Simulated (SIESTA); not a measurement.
The system is LiTaO3.

```
CELL_PARAMETERS angstrom
2.57700 1.48783 4.59433
-2.57700 1.48783 4.59433
0.00000 -2.97566 4.59433
ATOMIC_POSITIONS crystal
Ta 0.49910 0.49910 0.49910
Ta 0.99910 0.99910 0.99910
O 0.13630 0.77357 0.38073
O 0.77357 0.38073 0.13630
O 0.38073 0.13630 0.77357
O 0.88073 0.27357 0.63630
O 0.63630 0.88073 0.27357
O 0.27357 0.63630 0.88073
Li 0.21920 0.21920 0.21920
Li 0.71920 0.71920 0.71920
```

Base run:

* Program: SIESTA 5.4.2
* Functional: PBEsol
* Potentials or basis: PseudoDojo 0.4 standard (PBEsol files)
* Basis: DZP (energy shift 0.003 Ry; two zetas on semicore shells)
* Grid cutoff: 800 Ry
* Energy shift: 0.003 Ry
* k mesh: 6 × 6 × 6
* Occupations: fermi-dirac, width 0.05 eV
* Spin: no spin polarisation

Its results: band gap on the k mesh 3.59 eV, indirect (least direct gap 3.60 eV); pressure 3.3 GPa; largest force 0.281 eV/Å.

Question: The run is repeated on the same cell with these changes: functional from PBEsol to PBE; potentials or basis from PseudoDojo 0.4 standard (PBEsol files) to PseudoDojo 0.4 standard (PBE files). What comes out?

Answer: Band gap on the k mesh 3.64 eV, indirect (least direct gap 3.66 eV); pressure 9.3 GPa; largest force 0.460 eV/Å.

Caveats: short orbitals over semicore shells can move pressures by several GPa; spin-orbit coupling is left out, which moves the levels of the heavy elements; the basis of atomic orbitals isn't converged, which shifts pressures, moduli and gaps.

Wall-clock times with 10 atoms in the input: PBE band structure, 3.2 min; PBEsol band structure, 3.4 min. They ran on one thread of Arm Neoverse V1. Launch command: `siesta < LiTaO3.fdf > LiTaO3.out 2>&1`. This isn't a like-for-like benchmark. The hosts were shared with other jobs, which can slow a run.
